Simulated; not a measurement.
Input and command of a plane-wave DFT calculation:

```yaml
crystal:
  lattice:
    - [-3.6986889297, 3.6986889297, 3.6986889297]
    - [3.6986889297, -3.6986889297, 3.6986889297]
    - [3.6986889297, 3.6986889297, -3.6986889297]
  atoms:
    - { symbol: Mn, position: [0.0, 0.0, 0.0] }
    - { symbol: Al, position: [0.3048508992, 0.1191529018, 0.8143020026] }
    - { symbol: Al, position: [0.6951491008, 0.8808470982, 0.1856979974] }
    - { symbol: Al, position: [0.6951491008, 0.5094511034, 0.8143020026] }
    - { symbol: Al, position: [0.3048508992, 0.4905488966, 0.1856979974] }
    - { symbol: Al, position: [0.1191529018, 0.8143020026, 0.3048508992] }
    - { symbol: Al, position: [0.8808470982, 0.1856979974, 0.6951491008] }
    - { symbol: Al, position: [0.5094511034, 0.8143020026, 0.6951491008] }
    - { symbol: Al, position: [0.4905488966, 0.1856979974, 0.3048508992] }
    - { symbol: Al, position: [0.8143020026, 0.3048508992, 0.1191529018] }
    - { symbol: Al, position: [0.1856979974, 0.6951491008, 0.8808470982] }
    - { symbol: Al, position: [0.8143020026, 0.6951491008, 0.5094511034] }
    - { symbol: Al, position: [0.1856979974, 0.3048508992, 0.4905488966] }
basis:
  ecutwfc: 420
kpoints:
  mp_grid: { grid: [8, 8, 8] }
hamiltonian:
  xc: pbe
scf:
  occupations: { method: gaussian, width: 0.1 }
output:
  forces: true
  stress: true
  eigenvalues: true
  write_density: true
  write_potential: true
  elf: true
  volumetric_format: npy
relax:
  adjacent_minimum: "off"
  f_tol: 0.01
  max_steps: 30
```

```bash
dft run input.yaml --threads 4 --pin off --max-ram 10240MiB --backend cpu --events-out ev --progress --plain --runs-dir out
```

Processor: Intel(R) Xeon(R) Processor @ 2.70GHz, 4 threads, on a host shared with other jobs.

Estimate time, memory and problem size.

About 24 s on 4 threads of Intel(R) Xeon(R) Processor @ 2.70GHz, with other jobs on the host, peak memory 0.75 GiB. It solves 39 bands at 35 k points (the mesh reduced by the symmetry that the task leaves, which can be less than the crystal's) with about 3997 plane waves, in 18 SCF iterations over 3 ionic steps.
